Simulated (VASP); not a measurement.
Write the native input for VASP 6.6.1 that does the following.

```
Task                   : single point
Functional             : PBEsol
Potentials or basis    : VASP PAW PBE potentials, release 64 (Mg, Ge_d)
Cutoff                 : 520 eV
k mesh                 : 10 × 10 × 10
Occupations            : gaussian, width 0.05 eV
Spin                   : no spin polarisation
Dipole correction      : no
Further INCAR settings : ALGO = Fast; EDIFF = 1e-06; NBANDS = 16
```

The structure of Mg2Ge lies in POSCAR:

```
Mg2Ge
1.0
    0.0000000000      3.1866082500      3.1866082500
    3.1866082500      0.0000000000      3.1866082500
    3.1866082500      3.1866082500      0.0000000000
Mg Ge
2 1
Direct
    0.2500000000      0.2500000000      0.2500000000
    0.7500000000      0.7500000000      0.7500000000
    0.0000000000      0.0000000000      0.0000000000
```

The cell isn't the ideal one: strained and moved within the space group.

These files were run (other wordings do the same):

INCAR

```
PREC = Accurate
ENCUT = 520
EDIFF = 1E-6
ISMEAR = 0
SIGMA = 0.05
LREAL = F
LASPH = T
NELM = 100
ALGO = Fast
ISIF = 2
LWAVE = F
LCHARG = F
GGA = PS
NBANDS = 16
```

KPOINTS

```
regular mesh
0
Gamma
  10 10 10
```

Potentials or basis: VASP PAW PBE potentials, release 64 (Mg, Ge_d).

The run is started by

```sh
$ cat potpaw_PBE.64/Mg/POTCAR potpaw_PBE.64/Ge_d/POTCAR > POTCAR
$ mpirun -np 1 vasp_std > vasp.out
```

It gave:

```json
{"Pressure": "-0.3 GPa", "Band gap on the k mesh": "0.09 eV, indirect (least direct gap 1.01 eV)"}
```

Caveat: the PAW data sets were made with another functional, which shifts forces and pressure a little.

Wall time 45 s on 1 thread of Intel(R) Xeon(R) Platinum 8488C (Sapphire Rapids) (shared host), peak memory 0.23 GiB.
